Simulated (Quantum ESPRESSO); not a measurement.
Here is a Quantum ESPRESSO 7.5 calculation.

File pw.in:

```
&CONTROL
  calculation = 'scf'
  prefix = 'pwscf'
  outdir = './tmp'
  pseudo_dir = './pseudo'
  tprnfor = .true.
  tstress = .true.
  disk_io = 'nowf'
/
&SYSTEM
  ibrav = 0
  nat = 2
  ntyp = 1
  ecutwfc = 58
  nbnd = 20
  input_dft = 'pbesol'
  occupations = 'smearing'
  smearing = 'fd'
  degauss = 0.00734986
  vdw_corr = 'grimme-d3'
  dftd3_version = 4
  dftd3_threebody = .false.
  tot_charge = 0.1
/
&ELECTRONS
  conv_thr = 4d-10
  electron_maxstep = 120
  mixing_beta = 0.5
  diagonalization = 'paro'
/
ATOMIC_SPECIES
Ta   180.9479 Ta.upf
CELL_PARAMETERS angstrom
   0.0000000000   -3.3025600000    0.0000000000
  -3.3025600000    0.0000000000    0.0000000000
   0.0000000000    0.0000000000   -3.3025600000
ATOMIC_POSITIONS crystal
Ta     0.5946212400    0.4298517200    0.3880863600
Ta     0.9053787600    0.0701482800    0.1119136400
K_POINTS automatic
8 8 8 0 0 0
```

Potentials or basis: PseudoDojo 0.4.1 SR PBE standard.

Command:

```sh
$ OMP_NUM_THREADS=1 pw.x -in pw.in > pw.out
```

(1) Estimate the pressure.

(2) What does it give for the band gap on the k mesh?

(3) What does it give for the largest force?

Answers

(1) 63.7 GPa.

(2) none (metal or under the smearing width).

(3) 27.368 eV/Å.

Caveat: the cell carries a net charge on a neutralising background, which shifts energy and pressure; the potentials were made for another functional, which shifts forces and pressure; the pressure on the cell as given is tens of GPa; pairwise dispersion overbinds metals, which lowers pressure and volume.

Time and hardware: the Quantum ESPRESSO run behind this (2 atoms in its input) took 1.8 min (wall time) on one thread of Intel Xeon Platinum 8375C (Ice Lake). The host was shared with other jobs, which can slow a run.
